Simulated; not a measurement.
Generalised stacking fault in Si

Level of theory: DFT PBE, scalar-relativistic, plane waves, PAW. Settings: plane waves to 420 eV, k-mesh 8×8×3 (Γ-centred), Gaussian smearing 0.05 eV. No spin polarisation. Energies are free energies at this smearing, counted from the undisturbed cell; pressure is positive in compression.

The starting cell (as given, not relaxed at this level; it stands at 2.0 GPa):

```
Si
1.0
     2.71547   -2.71547    0.00000
     2.71547    0.00000   -2.71547
     5.43094    5.43094    5.43094
Si
6
Direct
  0.66667 0.66667 0.54163
  0.00000 0.00000 0.20830
  0.33333 0.33333 0.87497
  0.66667 0.66667 0.79163
  0.00000 0.00000 0.45830
  0.33333 0.33333 0.12497
```

The cut lies on the cell's a–b face, a (1 1 1) plane (indices in the standard cell, whose axes needn't be the Cartesian ones shown) of area 12.77 Å², between layers 2.35 Å apart. Vector c is tilted by f times 1·a + 0·b (length 3.840 Å) with the atoms' Cartesian places fixed: one unrelaxed fault a cell.

| f | γ (mJ/m²) |
| --- | --- |
| 0.0000 | 0 |
| 0.1000 | 98 |
| 0.2000 | 401 |
| 0.3000 | 867 |
| 0.4000 | 1350 |
| 0.5000 | 1572 |

**Question.** Predict the shear traction, the slope of γ along the slip (GPa) at each point.

**Answer.**
```csv
f,"shear traction, the slope of γ along the slip (GPa)"
0.0000,0.0
0.1000,5.2
0.2000,10.6
0.3000,13.3
0.4000,11.0
0.5000,-0.1
```

Cost: 6 of the runs behind this (PBE single point; inputs of 6 atoms) needed 2 to 4.4 s of wall time each (median 4 s), on 2 threads of Arm Neoverse V2 or Intel Xeon Platinum 8488C (Sapphire Rapids). Launch command: `dft run input.yaml --threads 2 --pin off --max-ram 5120MiB --backend cpu --events-out ev --progress --plain --runs-dir out`. The hosts were shared, so the times are rough. The program was a development build.
